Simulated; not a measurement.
WSe2 (P-6m2) from a database structure, relaxed with r2SCAN+rVV10. The symmetry is P-6m2 (No. 187, hexagonal); a = 3.297 Å, c = 7.184 Å in the conventional setting, 22.55 Å³ an atom. W is surrounded by 6 Se at 2.53 Å; Se is surrounded by 3 W at 2.53 Å.

```cif
data_structure
_symmetry_space_group_name_H-M 'P-6m2'
_symmetry_Int_Tables_number 187
_cell_length_a 3.2972
_cell_length_b 3.2972
_cell_length_c 7.1843
_cell_angle_alpha 90.000
_cell_angle_beta 90.000
_cell_angle_gamma 120.000
_cell_volume 67.64
loop_
_atom_site_label
_atom_site_type_symbol
_atom_site_symmetry_multiplicity
_atom_site_Wyckoff_symbol
_atom_site_fract_x
_atom_site_fract_y
_atom_site_fract_z
_atom_site_occupancy
W1 W 1 a 0.00000 0.00000 0.00000 1
Se1 Se 2 h 0.33333 0.66667 0.23192 1
```

5 runs of a plane-wave code on this cell differ in the functional (and in the settings that go with it). Levels are in eV from each run's valence top; v1 is the last filled band, c1 the first empty one.

Run A, mean stress +1.1 GPa (compression positive):

| point | v4 | v3 | v2 | v1 | c1 | c2 |
| --- | --- | --- | --- | --- | --- | --- |
| Γ | -1.67 | -1.41 | -1.41 | -0.75 | 3.08 | 3.08 |
| M | -3.26 | -2.02 | -1.27 | -1.17 | 2.48 | 2.72 |
| K | -4.26 | -3.48 | -2.27 | -0.13 | 1.62 | 3.23 |
| A | -2.60 | -1.43 | -1.43 | 0.00 | 3.02 | 3.02 |

Run B, mean stress +2.7 GPa (compression positive):

| point | v4 | v3 | v2 | v1 | c1 | c2 |
| --- | --- | --- | --- | --- | --- | --- |
| Γ | -3.12 | -2.21 | -2.21 | -1.38 | 8.55 | 8.55 |
| M | -4.98 | -3.48 | -2.29 | -2.20 | 7.88 | 7.94 |
| K | -6.59 | -5.44 | -3.80 | -0.11 | 6.00 | 8.88 |
| A | -4.19 | -2.23 | -2.23 | -0.34 | 8.50 | 8.50 |

Run C, mean stress -0.8 GPa (compression positive):

| point | v4 | v3 | v2 | v1 | c1 | c2 |
| --- | --- | --- | --- | --- | --- | --- |
| Γ | -1.81 | -1.47 | -1.47 | -0.80 | 3.61 | 3.61 |
| M | -3.48 | -2.18 | -1.40 | -1.23 | 3.00 | 3.25 |
| K | -4.59 | -3.75 | -2.45 | -0.10 | 2.01 | 3.77 |
| A | -2.81 | -1.48 | -1.48 | 0.00 | 3.55 | 3.55 |

Run D, mean stress -3.7 GPa (compression positive):

| point | v4 | v3 | v2 | v1 | c1 | c2 |
| --- | --- | --- | --- | --- | --- | --- |
| Γ | -1.50 | -1.30 | -1.30 | -0.77 | 2.93 | 2.93 |
| M | -3.07 | -1.85 | -1.19 | -1.00 | 2.31 | 2.54 |
| K | -4.01 | -3.26 | -2.09 | -0.13 | 1.50 | 3.02 |
| A | -2.44 | -1.32 | -1.32 | 0.00 | 2.87 | 2.87 |

Run E, mean stress -0.8 GPa (compression positive):

| point | v4 | v3 | v2 | v1 | c1 | c2 |
| --- | --- | --- | --- | --- | --- | --- |
| Γ | -1.84 | -1.47 | -1.47 | -0.83 | 4.31 | 4.31 |
| M | -3.53 | -2.22 | -1.44 | -1.25 | 3.70 | 3.96 |
| K | -4.65 | -3.80 | -2.49 | -0.09 | 2.67 | 4.48 |
| A | -2.86 | -1.49 | -1.49 | 0.00 | 4.25 | 4.25 |

Task: Match the runs to LDA, r2SCAN, HSE06, PBE0, Hartree-Fock.

Result: A is r2SCAN, B is Hartree-Fock, C is HSE06, D is LDA, E is PBE0. In order of the gap: LDA 1.30, r2SCAN 1.49, HSE06 1.89, PBE0 2.56, Hartree-Fock 6.00 eV.

The values are computed, spin-unpolarised, and not measurements.

No spin-orbit coupling is included; it can move band edges with weight on the heavy atoms by tenths of an eV.

The stress of a hybrid is loosely converged in these runs.

The meshes of the hybrids are coarse, so their gaps aren't converged to the digits shown.

Time and hardware: 8 timed runs behind this (inputs of 3 atoms) took 4.4 s to 2.1 min of wall time each (median 80 s), on 2 threads of Arm Neoverse V2. Of these: LDA single point, 4.4 s; PBE band structure, 7.2 s; r2SCAN single point, 11 s; r2SCAN+rVV10 relaxation, 64 s; HSE06 single point, 95 s; PBE0 single point, 96 s. Launch command: `dft run input.yaml --threads 2 --pin off --max-ram 2211MiB --backend cpu --events-out ev --progress --plain --runs-dir out`. Each time covers all that its run computed. The hosts were shared, so the times are rough. The program was a development build.
